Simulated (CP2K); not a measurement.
Crystal: SiO2.

```xyz
12
Lattice="6.9333 0.0000 0.0000 -5.1616 4.6291 0.0000 -2.3663 -1.7479 6.2782" Properties=species:S:1:pos:R:3 pbc="T T T"
Si   -3.7402    4.0850    0.2610
Si    3.1455   -1.2039    6.0172
Si   -3.8756    1.4833    4.6787
Si    3.2810    1.3978    1.5995
O     1.6046    4.1925    0.0000
O     3.0022    1.0040    3.1391
O    -5.3749    1.8365    5.1825
O     4.6330    0.6598    1.0957
O    -3.4787    3.0044    1.4445
O    -2.9323    2.7952    4.8337
O    -3.2755    0.2730    5.5797
O     2.0261    0.8975    0.6985
```

Base run:

```yaml
Program: CP2K 2026.2
Functional: vdW-DF-cx
Potentials_or_basis: POTENTIAL_UZH Si GTH-PBE-q4, O GTH-PBE-q6; DZVP-MOLOPT-PBE-GTH basis
Density_cutoff: 11565 eV
k_mesh: 5 × 5 × 5
Occupations: fermi-dirac, width 0.05 eV
Spin: no spin polarisation
```

Its results: band gap on the k mesh 6.46 eV, indirect (least direct gap 6.70 eV); pressure 2.2 GPa.

Problem. The run is repeated on the same cell with these changes: functional from vdW-DF-cx to OLYP. What comes out?

Solution. Band gap on the k mesh 6.72 eV, indirect (least direct gap 6.96 eV); pressure 1.7 GPa.

Caveats: the potentials were made for another functional, which shifts forces and pressure; an odd mesh through Γ misses points on the zone boundary, where band edges often lie; the basis of atomic orbitals isn't converged, which shifts pressures, moduli and gaps.

Wall times with 12 atoms in the input: vdW-DF-cx single point, 90 s; OLYP single point, 2 min. They ran on 2 MPI ranks of Arm Neoverse V1. Launch command: `OMP_NUM_THREADS=1 mpirun -n 2 cp2k.psmp -i sio2_scf.inp -o sio2_scf.out`. This isn't a like-for-like benchmark. The hosts were shared, so the times are rough.
